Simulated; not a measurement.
Method: DFT PBE, scalar-relativistic, plane waves, PAW, and for the lanthanide a 4f-in-core norm-conserving potential. All cells share a 690 eV cutoff and Γ-centred k meshes spaced at most about 0.3 Å⁻¹ (about 0.25 or finer for metals, 2π included). No spin polarisation.

Each guess is relaxed in cell and atoms at zero pressure, on a coarse mesh first where it starts far from rest and then on a converged one. The steps can't lower the symmetry of the start, but it can rise. Energies are static (0 K, no zero-point motion).

Two unrelaxed guesses for HoTe3:

A.

```xyz
4
Lattice="-3.2251 3.2251 3.2251 3.2251 -3.2251 3.2251 3.2251 3.2251 -3.2251" Properties=species:S:1:pos:R:3 pbc="T T T"
Ho    0.0000    0.0000    0.0000
Te    3.2251    0.0000    0.0000
Te    0.0000    3.2251    0.0000
Te    0.0000    0.0000    3.2251
```

B.

```xyz
4
Lattice="0.0000 3.9352 3.9352 3.9352 0.0000 3.9352 3.9352 3.9352 0.0000" Properties=species:S:1:pos:R:3 pbc="T T T"
Ho    0.0000    0.0000    0.0000
Te    3.9352    3.9352    3.9352
Te    5.9028    5.9028    5.9028
Te    1.9676    1.9676    1.9676
```

Task: Which guess leads to the lower structure, and by how much?

Result: A ends lower, by 161 meV/atom. A: Im-3m at 33.5 Å³/atom → Im-3m at 32.4 Å³/atom; B: Fm-3m at 30.5 Å³/atom → Fm-3m (BiF3 (D0_3) type) at 28.3 Å³/atom. Counting Te atoms around Ho (those within 1.25 times the shortest such distance or 1.15 times the sum of covalent radii, 1.27 where that leaves under three; a plus sign parts nearer from farther groups), the end of A has Ho 6 and the end of B has Ho 8+6. End of A. Conventional cell: a = 6.375 Å. Ho has 6 Te at 3.19 Å; around Te lie 2 Ho at 3.19 Å and 4 Te at 3.19 Å. End of B. Conventional cell: a = 7.680 Å. Ho is surrounded by 8 Te at 3.33 Å and 6 Te at 3.84 Å; Te on a site of symmetry m-3m has 8 Te at 3.33 Å and 6 Ho at 3.84 Å; around Te on a site of symmetry -43m lie 4 Ho at 3.33 Å, 4 Te at 3.33 Å and 6 Te at 3.84 Å.

Ends held by symmetry can be saddle points. Neither end is the lowest form computed: that has space group Cmcm (No. 63), is reached from a measured cell (COD) and lies 0.37 eV/atom below the better end. These runs have no spin–orbit coupling, which can matter for Te. In Im-3m, Fm-3m an odd number of valence electrons (the lanthanide is held trivalent, its 4f shell in the core) allows no gap without spin; another valence of the lanthanide, a larger cell or a magnetic state could open one. Some candidate types were left out of the draw beforehand, so a known form may be missing.

The lanthanide is trivalent by construction, without f bands, f moments or other valences.
